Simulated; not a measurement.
# GaN (F-43m), ideal shear of a crystal plane

Theory: DFT r2SCAN, scalar-relativistic, plane waves, PAW. Settings: plane waves to 500 eV, k-mesh 10×10×2 (Γ-centred), Gaussian smearing 0.05 eV. No spin polarisation. Energies are free energies at this smearing, counted from the undisturbed cell; pressure is positive in compression.

The starting cell (relaxed at this level; this zinc-blende form isn't the usual structure):

```
CELL_PARAMETERS angstrom
2.24894 -2.24894 0.00000
2.24894 0.00000 -2.24894
8.99575 8.99575 8.99575
ATOMIC_POSITIONS crystal
Ga 0.00000 0.00000 0.39580
Ga 0.33333 0.33333 0.22913
Ga 0.66667 0.66667 0.56247
Ga 0.00000 0.00000 0.89580
Ga 0.33333 0.33333 0.72913
Ga 0.66667 0.66667 0.06247
N 0.66667 0.66667 0.43747
N 0.00000 0.00000 0.27080
N 0.33333 0.33333 0.60413
N 0.66667 0.66667 0.93747
N 0.00000 0.00000 0.77080
N 0.33333 0.33333 0.10413
```

The cut lies on the cell's a–b face, a (1 -1 1) plane (indices in the standard cell, whose axes needn't be the Cartesian ones shown) of area 8.76 Å², between layers 1.95 Å apart. Vector c is tilted by f times 1·a + 0·b (length 3.180 Å) with the atoms' Cartesian places fixed: one unrelaxed fault a cell. The traction is dγ/du, the slope of γ against the slip u in Å. Some rows repeat others by symmetry and weren't run.

```
     f  γ (mJ/m²) traction (GPa)
0.0000          0             0.0
0.1000        177            11.2
0.2000        706            21.7
0.3000       1499            26.5
0.4000       2262            19.1
0.5000       2586             0.0
0.6000       2262           -19.1
0.8000        706           -21.7
```

Task: Read off the first barrier and the stress needed to climb it, and compare with Frenkel's sinusoid.

Result: The first sampled maximum lies at f = 0.500, a slip of 1.59 Å, with γ ≈ 2586 mJ/m², which stands in for the unstable fault energy γ_us, and the steepest sampled slope before it is 26.5 GPa. A sinusoid γ = γ_us sin²(πu/λ) with its maximum there has λ = 3.18 Å and a largest slope πγ_us/λ = 25.5 GPa (1 mJ/m² per Å = 0.01 GPa). The stand-in is too high: the stress and forces give a traction of 13.6 GPa across the line at this point, so it is no saddle, and slip that bends off the line crosses lower.

Task: Is there a metastable fault on this line?

Result: Apart from points where γ returns to about zero, no local minimum shows among the samples, so at this sampling the line offers no fault for a dislocation to split on; a fault can still lie off the line.

The cut is rigid; relaxing the faces lowers these energies and usually the stresses.

Cost: 6 runs of about 25 core-minutes in all, on Intel Xeon Processor @ 2.50GHz (Skylake/Cascade Lake) (shared hosts).